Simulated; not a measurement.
# TiPd3: relaxation and properties

The task here is to estimate one member of a computed series from the others.

Computed with an electronic-structure code (DFT PBEsol, scalar-relativistic, plane waves, PAW, unless a step's input says otherwise).

### Starting point

Symmetry: Pm-3m, No. 221, cubic system. The conventional cell has a = 3.820 Å, b = 3.820 Å, c = 3.820 Å, α = 90.00°, β = 90.00°, γ = 90.00°. Ti (site symmetry m-3m) has 12 Pd at 2.70 Å in its first shell of neighbours. Pd (site symmetry 4/mmm) has 4 Ti at 2.70 Å and 8 Pd at 2.70 Å in its first shell of neighbours.

Structure file:

```xyz
4
Lattice="3.8200 0.0000 0.0000 0.0000 3.8200 0.0000 0.0000 0.0000 3.8200" Properties=species:S:1:pos:R:3 pbc="T T T"
Ti    0.0000    0.0000    0.0000
Pd    0.0000    1.9100    1.9100
Pd    1.9100    0.0000    1.9100
Pd    1.9100    1.9100    0.0000
```

Source of the structure: the Crystallography Open Database.

The first run:

(A quick probe on a coarse mesh, which set the mesh and smearing, is not shown.)

Contents of input.yaml:

```yaml
crystal:
  lattice:
    - [3.82, 0.0, 0.0]
    - [0.0, 3.82, 0.0]
    - [0.0, 0.0, 3.82]
  atoms:
    - { symbol: Ti, position: [0.0, 0.0, 0.0] }
    - { symbol: Pd, position: [0.0, 0.5, 0.5] }
    - { symbol: Pd, position: [0.5, 0.0, 0.5] }
    - { symbol: Pd, position: [0.5, 0.5, 0.0] }
basis:
  ecutwfc: 420
kpoints:
  mp_grid: { grid: [6, 6, 6] }
hamiltonian:
  xc: pbesol
scf:
  occupations: { method: gaussian, width: 0.1 }
output:
  forces: true
  stress: true
  eigenvalues: true
relax:
  adjacent_minimum: "off"
  f_tol: 0.05
  max_steps: 80
  cell: { stress_tol: 0.5 }
```

Run with:

```bash
> dft run input.yaml --threads 1 --pin off --max-ram 2560MiB --backend cpu --events-out ev --progress --plain --runs-dir out
```

Among the steps run: A loose first relaxation; Full relaxation; Bands, states and charges; Volume × 0.97; The cell scaled to 1.03 of its volume; The cell scaled to 0.94 of its volume; Volume × 1.06.

One table of the session follows, with a row left open; its other results are not shown here.

It belongs to the step «Energy against volume». 

| volume (Å³/atom) | energy above the lowest point (meV/atom) | pressure (GPa) |
| --- | --- | --- |
| 13.592 | 38.1 | 15.01 |
| 14.025 | 8.9 | 6.83 |
| 14.459 | 0.0 | 0.00 |
| 14.893 | ? | ? |
| 15.327 | 30.1 | -10.46 |

**Question.** Estimate the row for volume (Å³/atom) = 14.893.

Worked estimate for «energy above the lowest point (meV/atom)». A straight line through the neighbours (14.459, 0.0) and (15.327, 30.1) gives 0.0 + (30.1 − 0.0) × (14.893 − 14.459) / (15.327 − 14.459) = 15.1; a parabola fitted to 3 rows on both sides gives 7.1.

As computed: energy above the lowest point (meV/atom): 8.0; pressure (GPa): -5.71. In «energy above the lowest point (meV/atom)» the line misses by +7.1 and the parabola by -0.9.

Caveats from the session: The projections leave out shells that the potentials don't hold, such as empty d states.

Wall time of the runs with 4 atoms in the input, where recorded: PBEsol single point (6 runs), 2.4 to 49 s each; PBEsol cell relaxation (2 runs), 11 to 39 s each. They ran on one thread of Arm Neoverse V1 or Arm Neoverse V2. The times give a sense of scale, and aren't a controlled comparison. The hosts were shared with other jobs. The program was a development build.
